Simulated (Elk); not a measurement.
Where the states of Nb lie

```cif
data_structure
_symmetry_space_group_name_H-M 'P 1'
_symmetry_Int_Tables_number 1
_cell_length_a 2.8732
_cell_length_b 2.8732
_cell_length_c 2.8732
_cell_angle_alpha 109.471
_cell_angle_beta 109.471
_cell_angle_gamma 109.471
_cell_volume 18.26
loop_
_atom_site_label
_atom_site_type_symbol
_atom_site_fract_x
_atom_site_fract_y
_atom_site_fract_z
_atom_site_occupancy
Nb1 Nb 0.00000 0.00000 0.00000 1
```

The runs use the primitive cell with vectors (-1.659, 1.659, 1.659), (1.659, -1.659, 1.659), (1.659, 1.659, -1.659) Å, to which the k mesh refers.

Conventional cell: a = 3.318 Å, b = 3.318 Å, c = 3.318 Å, α = 90.00°, β = 90.00°, γ = 90.00°. Nb (atom 1) has 8 Nb at 2.87 Å as nearest neighbours.

The cell is the one relaxed in the Materials Project (mp-75), not relaxed further here; entries there can be hypothetical.

Spin polarisation is left out, and whether a magnetic state lies lower isn't shown here.

Theory: DFT, PBE, all-electron APW+lo, Dirac cores, scalar-relativistic bands in Elk 11.2.3 with local patches.

The runs use a Γ-centred 12×12×12 k mesh, Fermi–Dirac smearing of 0.0544 eV, R·Kmax = 8 on the mean sphere radius, lmax = 10, no spin polarisation; no run of a second program bears this one out, and levels, gaps and moments can depend on Elk's basis and start.

Which of the resolved shells contributes most within 0.3 eV of the Fermi level?

Nb d, with 58 % of all states there; Nb p follows with 8 %.

Where is the centre of the filled Nb d states between -15 eV and the top of the filled states?

-1.51 eV from the Fermi level.

Tabulate the density of states.

States per eV and cell, averaged over 0.4 eV, from -5.9 to 3.9 eV, with energies (bin centres) from the Fermi level; empty bins are left out. The partial columns, the largest 3 alone, are parts inside the muffin-tin spheres by angular momentum, or the part between the spheres (interstitial), summed over atoms of an element.
```
E (eV)  total  Nb d  interstitial  Nb p
  -5.8   0.01  0.00          0.01  0.00
  -5.4   0.04  0.00          0.02  0.00
  -5.0   0.07  0.00          0.04  0.00
  -4.7   0.10  0.00          0.06  0.00
  -4.3   0.14  0.01          0.08  0.01
  -3.9   0.21  0.02          0.11  0.01
  -3.5   0.62  0.20          0.29  0.02
  -3.1   1.10  0.44          0.48  0.04
  -2.7   1.43  0.65          0.60  0.06
  -2.3   1.34  0.66          0.54  0.06
  -2.0   0.67  0.35          0.26  0.03
  -1.6   1.32  0.83          0.42  0.06
  -1.2   1.92  1.24          0.59  0.07
  -0.8   1.10  0.70          0.33  0.05
  -0.4   1.54  0.89          0.50  0.11
   0.0   1.86  1.08          0.59  0.14
   0.4   0.95  0.53          0.31  0.09
   0.7   0.49  0.25          0.17  0.06
   1.1   0.44  0.26          0.14  0.04
   1.5   0.49  0.33          0.13  0.03
   1.9   0.74  0.55          0.16  0.02
   2.3   1.09  0.84          0.21  0.02
   2.7   1.34  1.06          0.23  0.02
   3.1   1.39  1.14          0.21  0.02
   3.4   1.40  1.19          0.18  0.01
   3.8   1.93  1.66          0.22  0.02
```

The Elk run behind this needed 21 s of wall time on one thread of Intel Xeon 6975P-C (Granite Rapids). Command: `OMP_NUM_THREADS=1 elk`. The host was shared with other jobs, which can slow a run.
